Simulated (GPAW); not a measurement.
## MnIr in GPAW: convergence with bands over the usual count

MnIr:

```
CELL_PARAMETERS angstrom
2.72590 0.00000 0.00000
0.00000 2.72590 0.00000
0.00000 0.00000 3.64300
ATOMIC_POSITIONS crystal
Ir 0.00000 0.00000 0.00000
Mn 0.50000 0.50000 0.50000
```

* Program: GPAW 26.7.0
* Task: convergence study
* Functional: PBE
* Potentials or basis: GPAW PAW data sets (gpaw-data 1.2.1)
* Cutoff: 600 eV
* Basis: pw
* k mesh: 6 × 6 × 5
* Occupations: fermi-dirac, width 0.05 eV
* Spin: collinear spin, ferromagnetic start
* Starting moments: [0.6, 4.0] μB

These are the settings of the first run; the series varies bands over the usual count, with any setting tied to it.

Hardware: 1 thread of Arm Neoverse V2 (shared host).

| bands over the usual count | energy less the tightest run, at zero smearing (meV/atom) | SCF cycles | CPU time (s) | peak memory (GiB) |
| --- | --- | --- | --- | --- |
| 0.72 | 0.00 | 14 | 22 | 0.16 |
| 0.8 | 0.00 | 14 | 25 | 0.16 |
| 0.9 | 0.00 | 14 | 28 | 0.16 |
| 1 | 0.00 | 14 | 31 | 0.17 |
| 1.3 | 0.00 | 15 | 43 | 0.17 |
| 1.7 | 0.00 | 15 | 57 | 0.19 |
| 2.5 | 0.00 | 16 | 92 | 0.2 |

Against the tightest run, the energy stays within 1 meV/atom from 0.72 on. The tightest run that finished is the yardstick and may itself not be fully converged.

Caveat, for the tightest run too: the k mesh is coarse (spacing up to 0.38 Å⁻¹), so the values aren't converged. The run has no spin-orbit coupling, so splittings on Ir are missing.
